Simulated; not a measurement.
Here is a calculation.

input.yaml

```yaml
crystal:
  lattice:
    - [0.0, 3.169, 3.169]
    - [3.169, 0.0, 3.169]
    - [3.169, 3.169, 0.0]
  atoms:
    - { symbol: Ir, position: [0.0, 0.0, 0.0] }
    - { symbol: Sn, position: [0.75, 0.75, 0.75] }
    - { symbol: Sn, position: [0.25, 0.25, 0.25] }
hamiltonian:
  xc: revpbe
  pseudopotentials: { kind: paw }
  dispersion: d4
kpoints:
  mp_grid: { grid: [7, 7, 7] }
scf:
  occupations: { method: fermi_dirac, width: 0.05 }
output:
  forces: true
  stress: true
  eigenvalues: true
relax:
  f_tol: 0.01
  max_steps: 40
  cell: { stress_tol: 0.05 }
```

Potentials or basis: built-in PAW.

Command:

```bash
$ dft run input.yaml --threads 2 --pin off --max-ram 5632MiB --backend cpu --events-out ev --progress --plain --runs-dir out
```

(1) What does it give for the band gap on the k mesh?

(2) Estimate the relaxed volume.

(3) Estimate the space group after relaxing (to 0.05 Å).

(4) Estimate the relaxed cell.

## Answers

(1) none (metal or under the smearing width).

(2) 21.25 Å³/atom.

(3) Fm-3m (No. 225).

(4) a = 4.484 Å, b = 4.484 Å, c = 4.484 Å, α = 60.00°, β = 60.00°, γ = 60.00°.

Caveat: pairwise dispersion overbinds metals, which lowers pressure and volume; the PAW data sets come from PBE, with cores solved anew for the run's functional, which leaves a small shift of forces and pressure.
